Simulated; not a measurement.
Task: a single point from a YAML input of Cs₂PbCl₆, space group Fm-3m, with the program through its Python package. Give the script and its output. Level of theory: PBEsol, PAW, the default cutoff (420 eV here), 3×3×3 k-points, fixed occupations.

The script reads `cs2pbcl6.yaml`:
```yaml
crystal:
  lattice:
    - [0.0, 5.208, 5.208]
    - [5.208, 0.0, 5.208]
    - [5.208, 5.208, 0.0]
  atoms:
    - { symbol: Cs, position: [0.25, 0.25, 0.25] }
    - { symbol: Cs, position: [0.75, 0.75, 0.75] }
    - { symbol: Pb, position: [0.0, 0.0, 0.0] }
    - { symbol: Cl, position: [0.76, 0.24, 0.24] }
    - { symbol: Cl, position: [0.24, 0.76, 0.24] }
    - { symbol: Cl, position: [0.24, 0.76, 0.76] }
    - { symbol: Cl, position: [0.76, 0.24, 0.76] }
    - { symbol: Cl, position: [0.24, 0.24, 0.76] }
    - { symbol: Cl, position: [0.76, 0.76, 0.24] }
kpoints:
  mp_grid: { grid: [3, 3, 3] }
hamiltonian:
  xc: pbesol
scf:
  occupations: { method: fixed }
output:
  forces: true
  stress: true
  eigenvalues: true
```

`cs2pbcl6.py`
```python
'''Cs2PbCl6 from YAML text.'''

import dft as az

planned = az.Session.from_deck('cs2pbcl6.yaml').plan(threads=1, pin='off')
result = planned.execute()
summary = result.report

energy = summary['free_energy_ev']
print('Cs2PbCl6: {:.6f} eV = {:.6f} Ry = {:.6f} Ha'.format(energy, energy / 13.605693, energy / 27.211386))
print('Fermi level {:.4f} eV, {} k-points, {} symmetry operations'.format(summary['fermi_energy_ev'], summary['n_kpoints'], summary['n_symmetry_ops']))

gap = None if 'band_edges_ev' not in summary else summary['band_edges_ev'][1] - summary['band_edges_ev'][0]
print('gap on the k mesh:', 'withheld (metal, or smearing too wide to tell)' if gap is None else f'{gap:.3f} eV')
print('lowest empty less highest filled band, by band count:', round(summary['gap_by_band_count_ev'], 3), 'eV')

terms = summary['components']
print({name: round(terms[name], 3) for name in ('e_kinetic', 'e_hartree', 'e_xc', 'e_local', 'e_nonlocal')})
```

Output of `python cs2pbcl6.py`:
```text
DeckWarning: basis.ecutwfc = 420 eV, auto-derived from the records' recommended cutoffs: set by Cs (normal level)
Cs2PbCl6: -29303.493271 eV = -2153.767050 Ry = -1076.883525 Ha
Fermi level 2.2220 eV, 4 k-points, 48 symmetry operations
gap on the k mesh: 1.645 eV
lowest empty less highest filled band, by band count: 1.645 eV
{'e_kinetic': 1542.467, 'e_hartree': 1439.629, 'e_xc': -1197.143, 'e_local': -3862.991, 'e_nonlocal': 592.77}
```
(Warnings from the package without file and line, repeats left out.)

What to keep in mind:
- Total energies depend on the potentials; only differences at equal settings carry meaning. A total without «per atom» is that of the cell as typed.
- Along an axis with an odd division the mesh misses the point at one half; a gap read on a finite mesh is an upper bound on this functional's gap.
- Spin-orbit coupling, left out here, can change this gap by several tenths of an eV, and inverted bands can meet off the mesh.
- The energy terms are those on the plane-wave grid, with the one-centre PAW part apart; the terms shown are only some of the summands, so they needn't add up to F.
- The zero of the levels is a convention of the potentials, so an absolute Fermi energy is no work function.
- The starting cell is as deposited in a crystallographic database; the results hold for this polymorph, which needn't be the stable one.
- Levels are Kohn-Sham eigenvalues on this mesh, without spin-orbit coupling.
- Run time: 4.6 s on 1 thread of Arm Neoverse V2 (shared host), peak memory 0.55 GiB.

(Lines on the test bed's own set-up are left out of the output.)
